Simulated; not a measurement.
# InAs (Fm-3m): settings compared

The runs below take InAs through band structure, with LDA, PBEsol, RPBE.

All numbers are computed with an electronic-structure code; they aren't measurements. Logs are shortened: lines on timing, memory, paths and dates and some standing lists are left out, and cuts for length are marked.

### 1 The structure

It takes space group Fm-3m (No. 225, cubic). Conventional cell: a = 5.755 Å, b = 5.755 Å, c = 5.755 Å, α = 90.00°, β = 90.00°, γ = 90.00°. Around In (site symmetry m-3m) lie 6 As at 2.88 Å. As (site symmetry m-3m) has 6 In at 2.88 Å as nearest neighbours.

Measurements of this composition are mostly on another form, of space group No. 216.

### 2 Band structure, LDA, spin-orbit coupling, no magnetisation

Contents of input.yaml:

```yaml
crystal:
  lattice:
    - [0.0, 2.877304, 2.877304]
    - [2.877304, 0.0, 2.877304]
    - [2.877304, 2.877304, 0.0]
  atoms:
    - { symbol: In, position: [0.5, 0.5, 0.5] }
    - { symbol: As, position: [0.0, 0.0, 0.0] }
hamiltonian:
  xc: lda
  pseudopotentials: { kind: paw_fr }
magnetization:
  noncollinear: true
  spin_orbit: true
kpoints:
  mp_grid: { grid: [6, 6, 6] }
  band_path:
    path:
      - [[0.0, 0.0, 0.0], [0.5, 0.0, 0.5], [0.5, 0.25, 0.75], [0.375, 0.375, 0.75], [0.0, 0.0, 0.0], [0.5, 0.5, 0.5], [0.625, 0.25, 0.625], [0.5, 0.25, 0.75], [0.5, 0.5, 0.5], [0.375, 0.375, 0.75]]
      - [[0.625, 0.25, 0.625], [0.5, 0.0, 0.5]]
    npoints: 14
scf:
  occupations: { method: fermi_dirac, width: 0.05 }
  n_extra_bands: 6
output:
  forces: true
  stress: true
  eigenvalues: true
  fatbands: false
```

Potentials or basis: built-in PAW.

The run is started by

```console
> dft run input.yaml --threads 2 --pin off --max-ram 5632MiB --backend cpu --events-out ev --progress --plain --runs-dir out
```

The log of the run:

```text
Warning: RAYON_NUM_THREADS=2 ignored (pool sized by the plan → 2); use --threads N
scf.n_extra_bands = 6 over 28 filled bands (N_el = 28.0): the run solves 34 bands
Engine: dft, aarch64-unknown-linux-gnu
Pseudopotentials: kind: paw_fr
Pseudopotential: In, paw_fr, valence charge 13, recommended cutoff 420 eV (normal), In.paw#standard-fr
Pseudopotential: As, paw_fr, valence charge 15, recommended cutoff 420 eV (normal), As.paw#standard-fr
Functional definition: SPW92
  exchange = slater_x
  correlation = pw_c
non-collinear run that drives no moment, with spin-orbit: no starting moment large enough to seed its density (crystal.atoms[].spin), no starting occupations that ask for one, no magnetisation constraint and no magnetic field, so the semilocal B_xc is pinned to zero
Crystal: 2 atoms, lattice volume = 47.642 Å³
Basis set: ecut = 420 eV, 941 PW (Γ)
Bands: 34, of which v1, the nominal top of the filled ones, is band 28 counted from 1 (27 counted from 0)
Symmetry: 48 space group operations + 48 with time reversal
Magnetic group: BNS 225.117 (UNI 1619), of the structure as read, at distance tolerance 3.6e-5 Å
k-points: 16 of 216
Projection manifold: j_resolved (fully-relativistic pseudo-atomic orbitals)
Non-local potential: In, projectors of the file, l = 0: 2, l = 1: 4, l = 2: 4, l = 3: 4
Non-local potential: As, projectors of the file, l = 0: 2, l = 1: 4, l = 2: 6, l = 3: 2
PAW form: soft (Blöchl's): semilocal exchange-correlation on the pseudo side does not see the compensation charge
PAW frozen core: In, regenerated for the run's functional, and the local potential with it (the file was generated under x = pbe(κ = 0.804, μ = 0.2195149727645171), c = pbe(β = 0.06672455060314922))
PAW frozen core: As, regenerated for the run's functional, and the local potential with it (the file was generated under x = pbe(κ = 0.804, μ = 0.2195149727645171), c = pbe(β = 0.06672455060314922))
PAW one-centre angular grid: In, 590 points (default); XC on 64 Gauss nodes
PAW one-centre angular grid: As, 590 points (default); XC on 64 Gauss nodes
Initial density: superposition of atomic densities (chi_scale 0.1, normalization cell, long waves kept (reshape's long-wave potential 0.00 eV rms))
Initial wavefunctions: pseudopotential atomic-orbital guess
Functional: x = slater, c = lda
SCF iter   1: F=—  HF=-10232.948025 eV  |F-HF|=—  |Δ(HF+E_count)|=         —  Δρ=1.96e-2  dr2=1.11e-1  dr2_m=0.00e0 (ungated)  ethr=3.10e-3  |M|=0.00e0 ∫|m|=0.00e0 μB  |m|>n=0.0e0 m-floor=0.0e0 τ_xc=0.0e0  β_m=0.30  ⟨swp⟩=8.1  Hψ=1319  notcnv=0
preconditioner: auto → Kerker (q_TF=auto, 2.497 Å⁻¹)  [metal: Δε(μ)=0.109 eV  Ē_g=13.711 eV  σ=0.050 eV  W_gap=0.50  n_scr=14 (ndim 8)  ℏωp=22.8 eV  f_vac=0.000  D(μ)=1.49/eV (n_scr^D=14)]
spin=Noncollinear: Kerker preconditioning applied to the charge; magnetization (m_x, m_y, m_z) channels mix plain (no charge-response kernel on spin).
SCF iter   2: F=—  HF=-10232.930706 eV  |F-HF|=—  |Δ(HF+E_count)|=   1.73e-2  Δρ=1.50e-2  dr2=6.71e-2  dr2_m=0.00e0 (ungated)  ethr=3.98e-4  |M|=0.00e0 ∫|m|=0.00e0 μB  |m|>n=0.0e0 m-floor=0.0e0 τ_xc=0.0e0  β_m=0.65  ⟨swp⟩=2.0  Hψ=367  notcnv=0  defer=14
SCF iter   3: F=—  HF=-10232.910309 eV  |F-HF|=—  |Δ(HF+E_count)|=   2.04e-2  Δρ=2.62e-3  dr2=2.47e-3  dr2_m=0.00e0 (ungated)  ethr=2.39e-4  |M|=0.00e0 ∫|m|=0.00e0 μB  |m|>n=0.0e0 m-floor=0.0e0 τ_xc=0.0e0  β_m=0.66  ⟨swp⟩=2.9  Hψ=500  notcnv=0  defer=14
SCF iter   4: F=—  HF=-10232.909816 eV  |F-HF|=—  |Δ(HF+E_count)|=   4.93e-4  Δρ=8.77e-4  dr2=3.65e-4  dr2_m=0.00e0 (ungated)  ethr=8.81e-6  |M|=0.00e0 ∫|m|=0.00e0 μB  |m|>n=0.0e0 m-floor=0.0e0 τ_xc=0.0e0  β_m=0.79  ⟨swp⟩=2.1  Hψ=446  notcnv=0  defer=14
SCF iter   5: F=—  HF=-10232.909905 eV  |F-HF|=—  |Δ(HF+E_count)|=   8.88e-5  Δρ=3.49e-4  dr2=5.30e-5  dr2_m=0.00e0 (ungated)  ethr=1.30e-6  |M|=0.00e0 ∫|m|=0.00e0 μB  |m|>n=0.0e0 m-floor=0.0e0 τ_xc=0.0e0  β_m=0.90  ⟨swp⟩=2.0  Hψ=483  notcnv=0  defer=14
SCF iter   6: F=—  HF=-10232.909910 eV  |F-HF|=—  |Δ(HF+E_count)|=   5.00e-6  Δρ=1.52e-4  dr2=9.48e-6  dr2_m=0.00e0 (ungated)  ethr=1.89e-7  |M|=0.00e0 ∫|m|=0.00e0 μB  |m|>n=0.0e0 m-floor=0.0e0 τ_xc=0.0e0  β_m=0.75  ⟨swp⟩=2.1  Hψ=468  notcnv=0  defer=14
SCF iter   7: F=—  HF=-10232.909904 eV  |F-HF|=—  |Δ(HF+E_count)|=   5.56e-6  Δρ=4.96e-5  dr2=1.36e-6  dr2_m=0.00e0 (ungated)  ethr=3.39e-8  |M|=0.00e0 ∫|m|=0.00e0 μB  |m|>n=0.0e0 m-floor=0.0e0 τ_xc=0.0e0  β_m=0.87  ⟨swp⟩=2.0  Hψ=477  notcnv=0  defer=14
SCF iter   8: F=-10232.909904 eV  HF=-10232.909904 eV  |F-HF|=1.99e-8  |Δ(HF+E_count)|=   6.68e-8  Δρ=7.29e-6  dr2=3.39e-8  dr2_m=0.00e0 (ungated)  ethr=3.57e-10  |M|=0.00e0 ∫|m|=0.00e0 μB  |m|>n=0.0e0 m-floor=0.0e0 τ_xc=0.0e0  ⟨swp⟩=5.0  Hψ=1151  notcnv=0
SCF 1 converged in 8 iterations: F = -10232.909904 eV  dr2 = 3.39e-8
NSCF: frozen V_eff on 142 k-points
SCF converged after 8 iterations
Magnetization: |M| = 0.0000 μB,  M = (+0.0000, +0.0000, +0.0000) μB
Absolute magnetization: 0.0000 μB (∫|m|)
  site 0: m = (+0.0000, +0.0000, +0.0000) μB, |m| = 0.0000 μB  (R = 1.19 Å)
  site 1: m = (+0.0000, +0.0000, +0.0000) μB, |m| = 0.0000 μB  (R = 1.19 Å)
Free energy (F): -10232.909904 eV
Harris-Foulkes:  -10232.909904 eV  (|F-HF|=1.99e-8)
Internal energy: -10232.898095 eV  (E = F + TS)
E sigma→0 (E₀):  -10232.904000 eV
Entropy (-TS):   -0.011809 eV (-5.905 meV/atom)
Fermi energy:    9.537086 eV
--- Per-component energies (eV) ---
  E_band       = -267.193365
  E_kinetic    = 346.000275
  E_local      = -2800.306608  (includes V_loc(G=0)·N_el)
  E_nonlocal   = -295.150548
  E_hartree    = 1369.067138
  E_xc         = -292.256366
  E_vxc        = -180.265531  (∫ρ·V_xc dr)
  E_paw        = -5770.790686  (= ΣΔE_a)
  E_vpaw       = -75.597982  (= ΣTr[D̂ρ^β])
  E_aug_tail   = 0.000035  (compensation charges beyond the density's cutoff)
  E_ewald      = -2791.834149
  E_core_change = 2.372813  (= ΣΔE_core)
  E_smearing   = -0.011809  (= −TS)
  E_closure    = -0.000000  (closes the sum)
  Σ components = -10232.909904   (vs F -10232.909904, Δ=0.00e0)
--- Forces (eV/Å), atoms counted from 1 ---
  atom   1  In     0.00000000    -0.00000000     0.00000000
  atom   2  As    -0.00000000     0.00000000    -0.00000000
  max |Σ_I F_I| component: 6.19e-29 eV/Å
--- Stress (GPa, compression-positive) ---
       -5.124963      -0.000000      -0.000000
        0.000000      -5.124963      -0.000000
       -0.000000       0.000000      -5.124963
  P = ⅓ Tr σ = -5.1250 GPa (-51.250 kbar)
--- Band table (eV; the first three rows and the last of 16) ---
  k-point 0: bands = ["-26.2030", "-26.2030", "-26.2030", "-26.2030", "-25.4738", "-25.4738", "-25.4738", "-25.4738", "-25.4700", "-25.4700", "-5.2373", "-5.2373", "-5.2373", "-5.2373", "-4.3834", "-4.3834", "-4.3834", "-4.3834", "-4.3698", "-4.3698", "-2.6533", "-2.6533", "8.6078", "8.6078", "9.0028", "9.0028", "9.4176", "9.4176", "9.4176", "9.4176", "16.3338", "16.3338", "16.7221", "16.7221"]
  k-point 1: bands = ["-26.2029", "-26.2029", "-26.2028", "-26.2028", "-25.4738", "-25.4738", "-25.4736", "-25.4736", "-25.4698", "-25.4698", "-5.2407", "-5.2407", "-5.2337", "-5.2337", "-4.3948", "-4.3948", "-4.3782", "-4.3782", "-4.3626", "-4.3626", "-2.3588", "-2.3588", "6.3706", "6.3706", "9.1976", "9.1976", "9.4645", "9.4645", "11.0199", "11.0199", "14.7975", "14.7975", "15.1822", "15.1822"]
  k-point 2: bands = ["-26.2027", "-26.2027", "-26.2024", "-26.2024", "-25.4737", "-25.4737", "-25.4731", "-25.4731", "-25.4695", "-25.4695", "-5.2486", "-5.2486", "-5.2279", "-5.2279", "-4.4181", "-4.4181", "-4.3667", "-4.3667", "-4.3482", "-4.3482", "-1.5831", "-1.5831", "4.0578", "4.0578", "9.4114", "9.4114", "9.6361", "9.6361", "11.6047", "11.6047", "13.2411", "13.2411", "13.5845", "13.5845"]
  k-point 15: bands = ["-26.2025", "-26.2025", "-26.2024", "-26.2024", "-25.4735", "-25.4735", "-25.4733", "-25.4733", "-25.4691", "-25.4691", "-5.3019", "-5.3019", "-5.2290", "-5.2290", "-4.4821", "-4.4821", "-4.3838", "-4.3838", "-4.3182", "-4.3182", "-0.1130", "-0.1130", "4.8943", "4.8943", "5.2608", "5.2608", "6.4297", "6.4297", "10.2051", "10.2051", "14.8888", "14.8888", "15.0478", "15.0478"]
```

Wall time 18 s (2 threads of Arm Neoverse V1, shared host); peak memory 0.51 GiB.

Results:

- Free energy: -10232.9099 eV
- Pressure: -5.1 GPa
- Band gap on the k mesh: none (metal or under the smearing width)

Levels at the corners of the path, in eV from the Fermi level:
```csv
point,band 26,band 27,band 28,band 29,band 30,band 31
Γ,-0.53,-0.12,-0.12,-0.12,-0.12,6.80
X,-3.14,-2.41,-2.41,-2.16,-2.16,3.87
W,-3.75,-3.74,-3.74,2.08,2.08,3.91
K,-4.21,-1.65,-1.65,-0.25,-0.25,5.43
Γ,-0.53,-0.12,-0.12,-0.12,-0.12,6.80
L,0.05,0.25,0.25,1.96,1.96,3.01
U,-4.21,-1.65,-1.65,-0.25,-0.25,5.43
W,-3.75,-3.74,-3.74,2.08,2.08,3.91
L,0.05,0.25,0.25,1.96,1.96,3.01
K,-4.21,-1.65,-1.65,-0.25,-0.25,5.43
U,-4.21,-1.65,-1.65,-0.25,-0.25,5.43
X,-3.14,-2.41,-2.41,-2.16,-2.16,3.87
```

Caveat: the PAW data sets come from PBE, with cores solved anew for the run's functional, which leaves a small shift of forces and pressure.

(Continued in part 2 of 2.)
